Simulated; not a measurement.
# LiBC: where the heat goes in a short trajectory

All numbers below come from DFT PBE, scalar-relativistic, plane waves, PAW. Cutoff 420 eV, shifted (0.0, 0.0, 0.5 steps) 3×3×2 k-points, Fermi–Dirac smearing of 0.039 eV. The mesh is coarse. No spin polarisation.

18 atoms start on the lattice sites below (V = 137.2 Å³, 1.01 times the source cell's; static pressure 0.38 GPa, largest force component 0.00 eV/Å) with velocities drawn for 450 K; Langevin thermostat aiming at the same temperature, fixed cell, 138 steps of 3 fs.

```
Li B C
1.0
     4.12039   -2.37891    0.00000
     0.00000    4.75781    0.00000
     0.00000    0.00000    6.99717
Li B C
6 6 6
Cartesian
  0.0000 0.0000 0.0000
  2.7469 0.0000 0.0000
  1.3735 2.3789 0.0000
  0.0000 0.0000 3.4986
  2.7469 0.0000 3.4986
  1.3735 2.3789 3.4986
  0.0000 1.5859 1.7493
  2.7469 1.5859 1.7493
  1.3735 3.9648 1.7493
  1.3735 0.7930 5.2479
  0.0000 3.1719 5.2479
  2.7469 3.1719 5.2479
  0.0000 1.5859 5.2479
  2.7469 1.5859 5.2479
  1.3735 3.9648 5.2479
  1.3735 0.7930 1.7493
  0.0000 3.1719 1.7493
  2.7469 3.1719 1.7493
```

| t (fs) | T (K) | kinetic energy (meV/atom) | potential energy over the first frame (meV/atom) | P with the kinetic part (GPa) |
| --- | --- | --- | --- | --- |
| 0.0 | 425 | 54.9 | 0.0 | 1.15 |
| 27.0 | 244 | 31.5 | 58.3 | 1.98 |
| 54.0 | 346 | 44.7 | 41.6 | 2.44 |
| 81.0 | 335 | 43.3 | 40.5 | 2.37 |
| 108.0 | 491 | 63.4 | 46.8 | 2.83 |
| 135.0 | 365 | 47.2 | 54.3 | 2.97 |
| 162.0 | 392 | 50.6 | 44.0 | 2.57 |
| 189.0 | 358 | 46.3 | 38.8 | 1.88 |
| 216.0 | 340 | 44.0 | 61.0 | 2.50 |
| 243.0 | 417 | 53.9 | 62.4 | 3.07 |
| 270.0 | 520 | 67.2 | 75.7 | 2.76 |
| 297.0 | 505 | 65.2 | 64.5 | 3.13 |
| 324.0 | 343 | 44.4 | 57.6 | 2.43 |
| 351.0 | 463 | 59.9 | 46.5 | 2.65 |
| 378.0 | 481 | 62.2 | 65.9 | 3.33 |
| 405.0 | 601 | 77.7 | 47.3 | 2.71 |

T counts 3N degrees of freedom. Means over every step of the second half, not only the rows shown: T = 468 K, kinetic energy 60.4 meV/atom, potential energy 58.1 meV/atom, P = 2.80 GPa.

Problem. Does the potential energy follow equipartition for harmonic vibrations?

Solution. In a harmonic crystal each vibration holds as much potential as kinetic energy on average; T is counted on all 3N degrees of freedom here, and the thermostat also drives the centre of mass, which has no potential energy, so the share is (N − 1)/N of the kinetic energy, 57.1 meV/atom. The run has 58.1, a ratio of 1.02. That is near one, as for a crystal vibrating about its sites. The time step adds a little: a Verlet scheme lowers a mode's mean kinetic energy against its potential energy by the factor 1 − (ωΔt)²/4. So short a run gives a rough mean.

Problem. Split the rise of pressure into the kinetic part and the rest. Can a thermal Grüneisen parameter be estimated?

Solution. The program counts the kinetic part as N k_B T/V = 0.85 GPa. The pressure lies 2.42 GPa over the static one in all, so the forces add 1.57 GPa. For a harmonic mode with ω ∝ V^(−γ) and an amplitude that scales with the cell, the forces add (2γ − 2/3)U/V, which needs no equipartition; when U equals the kinetic energy K, this and the kinetic part 2K/(3V) sum to the Mie–Grüneisen γE_th/V. With U = N × 58.1 meV, γ = 1/3 + V ΔP_forces/(2U) = 0.98, for harmonic vibrations a mean over the modes weighted by their potential energy, for uniform scaling of the cell (in a layered or otherwise anisotropic crystal this differs from γ under hydrostatic pressure). Most solids fall between 1 and 3, and tetrahedral, framework and layered ones often lower; anharmonic motion and pressure swings in a cell of 18 atoms make this value uncertain by tenths or more.

Wall-clock times with 18 atoms in the input: PBE single point, 0.85 s; PBE dynamics run, 80 s. They ran on 4 threads (processor not recorded). Launch command: `dft run input.yaml --threads 4 --pin off --max-ram 5120MiB --backend cpu --events-out ev --progress --plain --runs-dir out`. The times give a sense of scale, and aren't a controlled comparison. The program was a development build.
